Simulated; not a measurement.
## One structure, 3 elements: LiF, LiCl, LiBr

Plane-wave DFT with scalar-relativistic PAW potentials, cutoff 420 eV, Γ-centred meshes chosen by cell and gap, Gaussian smearing with energies taken to zero width. Every cell was relaxed (cell and atoms) in a run of its own, within the symmetry of its start. Functional: PBE.

All members share space group P6_3mc and the same sites; only the element on one set of sites changes (F, Cl, Br). Members needn't be the stable form of their composition. Energies over the elements, where given, are against the elements' standard states in the same functional (H₂, N₂, O₂ and halogens uncorrected, Hg as a solid). The first member:

Space group P6_3mc (No. 186). a = 3.125 Å, b = 3.125 Å, c = 4.904 Å, α = 90.00°, β = 90.00°, γ = 120.00°
```tsv
atom	site	symmetry	x	y	z
Li	2b	3m.	0.3333	0.6667	0.3809
F	2b	3m.	0.3333	0.6667	0.9941
```

Task: How do size, gap and binding change down the group?

Result:
| compound | V (Å³/atom) | a (Å) | c (Å) | gap on mesh (eV) | energy over elements (eV/atom) |
| --- | --- | --- | --- | --- | --- |
| LiF | 10.37 | 3.125 | 4.904 | 7.60 | -2.953 |
| LiCl | 20.98 | 3.925 | 6.289 | 5.94 | -1.878 |
| LiBr | 25.65 | 4.189 | 6.750 | 4.92 | -1.575 |

Over the series the volume grows at each step down the group; the gap narrows; binding against the elements weakens. The p levels of the anion rise down the group and lift the valence band, the usual cause of such narrowing. Less electronegative, larger anions gain less from charge transfer and lattice energy, in line with the weaker binding.

Time and hardware: 7 timed runs behind this needed 2.2 to 16 s of wall time each (median 4 s), on 1 to 4 threads of AMD EPYC 9R45 (Zen 5) or Intel Xeon Platinum 8559C (Emerald Rapids), where recorded. Launch command of the longest: `dft run input.yaml --threads 1 --pin off --max-ram 2560MiB --backend cpu --events-out ev --progress --plain --runs-dir out`. Some hosts were shared, so the times are rough. The program was a development build.
